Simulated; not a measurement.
# Which way does GeS + BeSe ⇌ GeSe + BeS run?

Plane-wave DFT with scalar-relativistic PAW potentials, cutoff 420 eV, Γ-centred meshes chosen by cell and gap, Gaussian smearing with energies taken to zero width. Every cell was relaxed (cell and atoms) in a run of its own, within the symmetry of its start. Functional: PBE.

Total energies hold large constants for each element; a whole number of eV per atom of each element is taken off below, which cancels in a balanced reaction.

| compound | lowest structure computed | structures tried | V (Å³/atom) | gap on mesh (eV) | E (eV per formula unit, common shift removed) |
| --- | --- | --- | --- | --- | --- |
| GeS | Pnma | 7 | 22.03 | 1.24 | -0.5819 |
| BeSe | F-43m | 3 | 17.35 | 2.67 | -1.4373 |
| GeSe | R3m | 5 | 23.74 | 0.50 | -0.5247 |
| BeS | F-43m | 6 | 14.49 | 3.15 | -1.9655 |

Task: Work out the reaction energy at 0 K.

Result: ΔE = E(GeSe) + E(BeS) − E(GeS) − E(BeSe) = -0.471 eV, or -45 kJ per mole of reaction (-118 meV/atom). The right side is lower: Ge takes Se and Be takes S. All four are computed as solids; where they are solids at ordinary conditions entropy changes little. A lower structure that wasn't tried would shift the value, and mixed crystals may lie lower than either side. This functional puts GeSe lowest in R3m, which isn't its usual phase at room temperature.

Each cell of GeS holds layers, and where no dispersion correction was added their binding is poorly described.

Run times: 4 timed runs behind this (PBE cell relaxation; inputs of 2 to 8 atoms) needed 1.3 to 67 s of wall time each, on 1 to 4 threads of various Arm Neoverse and Intel Xeon processors. Launch command of the longest: `dft run input.yaml --threads 4 --pin off --max-ram 8192MiB --backend cpu --events-out ev --progress --plain --runs-dir out`. The hosts were shared with other jobs. The program was a development build.
